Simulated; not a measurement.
# TiCo2: the cost of one run

Method: DFT PBE, PAW, plane waves, scalar-relativistic.

## 1. The starting structure

It takes space group Fd-3m (No. 227, cubic). Conventional cell: a = 6.704 Å, b = 6.704 Å, c = 6.704 Å, α = 90.00°, β = 90.00°, γ = 90.00°. Co (site symmetry -3m) has 6 Co at 2.37 Å as nearest neighbours. Ti (site symmetry -43m) is surrounded by 12 Co at 2.78 Å and 4 Ti at 2.90 Å.

As a file:

```
CELL_PARAMETERS angstrom
0.00000 3.35200 3.35200
3.35200 0.00000 3.35200
3.35200 3.35200 0.00000
ATOMIC_POSITIONS crystal
Co 0.12500 0.12500 0.12500
Co 0.62500 0.12500 0.12500
Co 0.12500 0.12500 0.62500
Co 0.12500 0.62500 0.12500
Ti 0.50000 0.50000 0.50000
Ti 0.75000 0.75000 0.75000
```

Atoms are counted from 1 in the order of input.yaml (Ti6 and so on).

The first starts: parallel moments, plain SCF; opposed moments +---++, plain SCF; no spin polarisation; spin on, no moments given (the program may seed its own), plain SCF; opposed moments ++++--, plain SCF. Further starts follow from what these give.

A plain SCF has the search for lower states switched off and ends at the first converged state. Ends within 0.2 meV/atom and 0.1 μB count as one state.

The total moment includes the space between the atomic spheres.

## 2. Parallel moments, plain SCF

The input, input.yaml:

```yaml
crystal:
  lattice:
    - [0.0, 3.352, 3.352]
    - [3.352, 0.0, 3.352]
    - [3.352, 3.352, 0.0]
  atoms:
    - { symbol: Co, position: [0.125, 0.125, 0.125], spin: 3.0 }
    - { symbol: Co, position: [0.625, 0.125, 0.125], spin: 3.0 }
    - { symbol: Co, position: [0.125, 0.125, 0.625], spin: 3.0 }
    - { symbol: Co, position: [0.125, 0.625, 0.125], spin: 3.0 }
    - { symbol: Ti, position: [0.5, 0.5, 0.5], spin: 1.0 }
    - { symbol: Ti, position: [0.75, 0.75, 0.75], spin: 1.0 }
magnetization:
  spin_polarized: true
hamiltonian:
  xc: pbe
  pseudopotentials: { kind: paw }
basis:
  ecutwfc: 420
kpoints:
  mp_grid: { grid: [6, 6, 6] }
scf:
  occupations: { method: fermi_dirac, width: 0.1 }
  lower_state_search: "off"
output:
  forces: true
  stress: true
```

Q: Estimate wall time and peak memory on 2 threads of an Arm CPU, shared host.

About 11 s, with a peak of 0.45 GiB.
